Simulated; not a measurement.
## ThGeO4: gradients before and after relaxing the atoms

Start: a refined structure from the COD.

```
Th Ge O
1.0
    -3.61500    3.61500    3.26950
     3.61500   -3.61500    3.26950
     3.61500    3.61500   -3.26950
Th Ge O
2 2 8
Direct
  0.00000 0.00000 0.00000
  0.75000 0.25000 0.50000
  0.50000 0.50000 0.00000
  0.25000 0.75000 0.50000
  0.50170 0.32140 0.18030
  0.07140 0.39110 0.31970
  0.14110 0.32140 0.81970
  0.07140 0.75170 0.68030
  0.24830 0.92860 0.31970
  0.67860 0.49830 0.81970
  0.60890 0.92860 0.68030
  0.67860 0.85890 0.18030
```

Atoms are numbered from 1 in the order listed; like atoms form one site, named after its first atom.

Method: Kohn–Sham DFT, PBE, plane waves and PAW, scalar-relativistic, 420 eV cutoff, Γ-centred 5×5×5 k-points, Fermi–Dirac smearing 0.02 eV.

The largest force at the start is 0.68 eV/Å. Relaxing the ions at fixed cell moves them by 0.023 Å at most (atom 8, O) and 0.019 Å rms.

```
site  atom  moved (Å)  first shell before   first shell after  V_zz before (10²¹ V/m²)  η before
  Th     1      0.000  8 O at 2.36–2.47 Å  8 O at 2.34–2.49 Å                    -4.61      0.00
  Ge     3      0.000       4 O at 1.75 Å       4 O at 1.77 Å                    -6.03      0.00
   O     5      0.023      1 Ge at 1.75 Å      1 Ge at 1.77 Å                     8.52      0.08
```

**Question.** What are V_zz and η after the relaxation?

**Answer.** 

```csv
site,atom,V_zz after,η after,change of V_zz
Th,1,2.93,0.00,+7.54
Ge,3,-5.41,0.00,+0.62
O,5,8.84,0.11,+0.32
```

The largest change of V_zz is on Th, from -4.61 to 2.93. In per cent, |V_zz| changes by -10 on Ge, +4 on O (all sites that start above 0.5, bar those whose gradient vanishes or changes sign or whose main axis turns by over 40°). V_zz changes sign on Th (same axis).

Spin–orbit coupling is left out, which shifts gradients on Th by tens of per cent.
Before: At this cell the PBE pressure is 6 GPa, so with PBE the cell would grow if it were relaxed.
After: At this cell the PBE pressure is 5 GPa, so with PBE the cell would grow if it were relaxed.

Time and hardware: of two timed runs behind this (inputs of 12 atoms), the shorter took 18 s of wall time and the longer 40 s, on one thread of Intel Xeon Platinum 8259CL (Skylake/Cascade Lake). Launch command: `dft run input.yaml --threads 1 --pin off --max-ram 3072MiB --backend cpu --events-out ev --progress --plain --runs-dir out`. The hosts were shared with other jobs. The program was a development build.
